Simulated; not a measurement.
## SiF$_{4}$ (I-43m)

Theory: DFT PBE+D3(BJ), scalar-relativistic, plane waves, PAW.

Settings: cutoff 420 eV, Γ-centred mesh 6×6×6 on the computed 5-atom cell, Gaussian smearing of 0.02 eV; no spin polarisation.

The structure is relaxed at this level of theory with its symmetry kept. Whether it is the stable form of this composition wasn't checked.

```xyz
5
Lattice="-2.7573 2.7573 2.7573 2.7573 -2.7573 2.7573 2.7573 2.7573 -2.7573" Properties=species:S:1:pos:R:3 pbc="T T T"
Si    0.0000    0.0000    0.0000
F     0.9102    0.9102    0.9102
F    -1.8471    1.8471    1.8471
F     1.8471    1.8471   -1.8471
F     1.8471   -1.8471    1.8471
```

```
Space group                                                                                                                                 : I-43m (No. 217)
Volume per atom                                                                                                                             : 16.77 Å³
Kohn–Sham band gap                                                                                                                          : 7.79 eV, indirect from H to Γ
Löwdin character of the top 1 eV of the valence band                                                                                        : F 2p 99 %
Löwdin character of the lowest 1 eV of the conduction band                                                                                  : Si 3s 51 %, F 2p 12 %, Si 3p 12 %, F 2s 9 %, unprojected 16 %
Electron masses at the edge by Cartesian direction of the standard setting (m_e; degenerate bands sorted by energy; no spin-orbit coupling) : x: 0.68; y: 0.68; z: 0.68
Hole masses at the edge by Cartesian direction of the standard setting (m_e; degenerate bands sorted by energy; no spin-orbit coupling)     : x: 6.2, 3.1, 3.1; y: 6.2, 3.1, 3.1; z: 6.2, 3.1, 3.1
Bulk modulus                                                                                                                                : 5.8 GPa
Its pressure derivative                                                                                                                     : 7.8
Electronic dielectric constant xx, yy, zz of the standard setting (independent particles)                                                   : 1.8, 1.8, 1.8
Bader charges (e)                                                                                                                           : Si (1 in the cell) 3.33, F (4 in the cell) -0.83
```

Cost: 12 runs of about 3.8 core-minutes in all, on Arm Neoverse V1 (shared hosts).